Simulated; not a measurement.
The system is LaGe3Rh.

```
La Rh Ge
1.0
    -2.21609    2.21609    5.05065
     2.21609   -2.21609    5.05065
     2.21609    2.21609   -5.05065
La Rh Ge
1 1 3
Direct
  0.57868 0.57868 0.00000
  0.23888 0.23888 0.00000
  0.00038 0.00038 0.00000
  0.84193 0.34193 0.50000
  0.34193 0.84193 0.50000
```

The cell is a database's computed one.

| Property | Result |
| --- | --- |
| Program | unnamed code |
| Task | relaxation of cell and atoms |
| Functional | PBEsol |
| Potentials or basis | built-in PAW |
| Cutoff | 420 eV (not typed: the program's choice for these potentials) |
| k mesh | 7 × 7 × 7 |
| Occupations | fermi-dirac, width 0.05 eV |
| Spin | no spin polarisation |

At the start: volume 19.84 Å³/atom.

Problem. Where does the relaxation end?

Solution. It ends after 5 steps and the volume is 19.38 Å³/atom (-2.3 %); space group I4mm (No. 107, to 0.05 Å).

Step by step:
```csv
step,energy change (eV),largest force (eV/Å),volume (Å³)
1,0.0000,0.0603,99.22
2,-0.0152,0.0493,95.89
3,-0.0189,0.0100,96.94
4,-0.0189,0.0049,96.90
5,-0.0184,0.0048,96.90
```

Final structure:
```
La Rh Ge
1.0
    -2.20045    2.20045    5.00331
     2.20045   -2.20045    5.00331
     2.20045    2.20045   -5.00331
La Rh Ge
1 1 3
Direct
  0.57943 0.57943 0.00000
  0.23844 0.23844 0.00000
  0.99974 0.99974 0.00000
  0.84209 0.34209 0.50000
  0.34209 0.84209 0.50000
```

Caveat: the plane-wave basis is chosen anew once the cell has moved, so the energies of steps on either side of that aren't comparable; the PAW data sets come from PBE, with cores solved anew for the run's functional, which leaves a small shift of forces and pressure.

Time and hardware: the PBEsol cell relaxation behind this (5 atoms in its input) took 51 s of wall time on 2 threads of Arm Neoverse V2, with a peak memory of 0.48 GiB. Launch command: `dft run input.yaml --threads 2 --pin off --max-ram 5632MiB --backend cpu --events-out ev --progress --plain --runs-dir out`. The host was shared, so the time is rough. The program was a development build.
